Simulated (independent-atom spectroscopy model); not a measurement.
**Data sheet for PbCl₄ from an independent-atom model**

Density 3.813 g/cm³ (from a cell in the Crystallography Open Database); formula mass 349 g/mol; mass fractions Pb 59.4 %, Cl 40.6 %.

**Electron mean free paths.** Computed with TPP-2M (inelastic) and free-atom Dirac partial waves (elastic, transport); the effective attenuation length for overlayers is L = λ(1 − 0.738 ω) with albedo ω = λ/(λ + λ_tr). The TPP-2M gap parameter is set to 0, which shortens the paths if the solid is an insulator. Both formulas are extrapolated above 2 keV.

TPP-2M valence count per formula unit: 32; free-electron plasmon energy 17.0 eV.

| energy (eV) | inelastic λ (nm) | elastic (nm) | transport (nm) | albedo | attenuation length (nm) |
| --- | --- | --- | --- | --- | --- |
| 200 | 0.726 | 0.693 | 2.25 | 0.244 | 0.596 |
| 500 | 1.32 | 1.17 | 5.33 | 0.199 | 1.13 |
| 700 | 1.69 | 1.43 | 7.40 | 0.186 | 1.46 |
| 830 | 1.92 | 1.57 | 8.88 | 0.178 | 1.67 |
| 1400 | 2.88 | 2.14 | 15.9 | 0.153 | 2.55 |
| 3000 | 5.32 | 3.43 | 41.7 | 0.113 | 4.88 |
| 5000 | 8.13 | 4.81 | 84.6 | 0.088 | 7.60 |
| 6770 | 10.5 | 5.95 | 132 | 0.074 | 9.92 |

**X-ray fluorescence.** Calculated with the Sherman equation for a thick sample under monochromatic light: primary fluorescence only, ideal detector. Only a fixed set of main lines is modelled (Kα, Kβ; from Sc Lℓ, Lη, Lα, Lβ1-4,6,15, Lγ1-3; from Gd Mα and Mβ, which are rough), and Siegbahn partners within 80 eV are merged at their weighted mean. Lines under 1 keV or 0.3 % are left out.

Conditions: 17.479 keV photons, incidence 90°, take-off 30° from the surface.

```
energy (keV)  assignment  relative intensity  depth (μm)
       2.347    Pb Mα1,2                 3.0         1.9
       2.444       Pb Mβ                 1.9         2.1
       2.622    Cl Kα1,2                0.36        0.85
       9.184       Pb Lℓ                 4.5         8.0
      10.450      Pb Lα2                11.2          10
      10.551      Pb Lα1               100.0          10
      11.349       Pb Lη                 1.9          12
      12.142      Pb Lβ6                 1.8          13
      12.307      Pb Lβ4                 6.8          14
      12.614      Pb Lβ1                84.8          14
      12.620   Pb Lβ2,15                28.8          14
      12.794      Pb Lβ3                 7.9          14
      14.765      Pb Lγ1                14.1          11
      15.097      Pb Lγ2                 1.5          12
      15.216      Pb Lγ3                 1.5         9.8
```

The depth is the 1/e sampling depth of each line in this geometry.

**Photon attenuation.** Calculated by the mixture rule from the Elam, Ravel and Sieber tables (narrow beam).

```csv
hν (keV),μ/ρ (cm²/g),half-value layer (mm),photo (%),coherent (%),incoherent (%)
2.39,630.3,0.00288,98.8,1.2,0.0
8.048,176.7,0.0103,97.7,2.2,0.0
15,73.49,0.0247,97.0,2.9,0.1
30,18.99,0.0957,94.8,4.6,0.6
40,8.977,0.202,92.2,6.5,1.3
140.5,1.469,1.24,87.6,5.1,7.4
150,1.256,1.45,86.2,5.3,8.5
156,1.144,1.59,85.3,5.4,9.3
300,0.2822,6.44,61.9,6.6,31.5
609,0.1041,17.5,29.9,4.7,65.4
```

**Photoelectron survey.** Simulated survey. Each area is atoms × Dirac-Hartree-Slater cross section × dipole angular factor (unpolarised light) × TPP-2M mean free path, with flat transmission and tabulated elemental binding energies, so there are no chemical shifts. The TPP-2M gap parameter is set to 0, which shortens the paths if the solid is an insulator. At this photon energy non-dipole terms are ignored and TPP-2M is extrapolated. Listed are full shells bound by more than 14 eV, with kinetic energy above 150 eV and area above 1 % of the strongest (a doublet is listed only if both partners pass the cuts on binding and kinetic energy, and then whole if its stronger partner passes 1 %); Auger lines and the 2s levels of N, O and F are left out, and shallow levels are bands in real solids.

Conditions: photon energy 5414.7 eV, 60° between source and analyser.

| binding energy (eV) | assignment | relative intensity |
| --- | --- | --- |
| 18.0 | Cl 3s | 1.2 |
| 18.1 | Pb 5d5/2 | 2.9 |
| 20.7 | Pb 5d3/2 | 2.3 |
| 83.3 | Pb 5p3/2 | 4.6 |
| 106.4 | Pb 5p1/2 | 2.5 |
| 136.9 | Pb 4f7/2 | 4.8 |
| 141.7 | Pb 4f5/2 | 3.9 |
| 147.0 | Pb 5s | 2.3 |
| 200.0 | Cl 2p3/2 | 2.7 |
| 202.0 | Cl 2p1/2 | 1.4 |
| 270.0 | Cl 2s | 11.3 |
| 412.2 | Pb 4d5/2 | 23.2 |
| 434.3 | Pb 4d3/2 | 17.4 |
| 643.5 | Pb 4p3/2 | 22.2 |
| 761.9 | Pb 4p1/2 | 11.2 |
| 891.8 | Pb 4s | 8.9 |
| 2484.0 | Pb 3d5/2 | 82.3 |
| 2586.0 | Pb 3d3/2 | 59.3 |
| 2822.0 | Cl 1s | 100.0 |
| 3066.0 | Pb 3p3/2 | 50.4 |
| 3554.0 | Pb 3p1/2 | 19.7 |
| 3851.0 | Pb 3s | 11.9 |
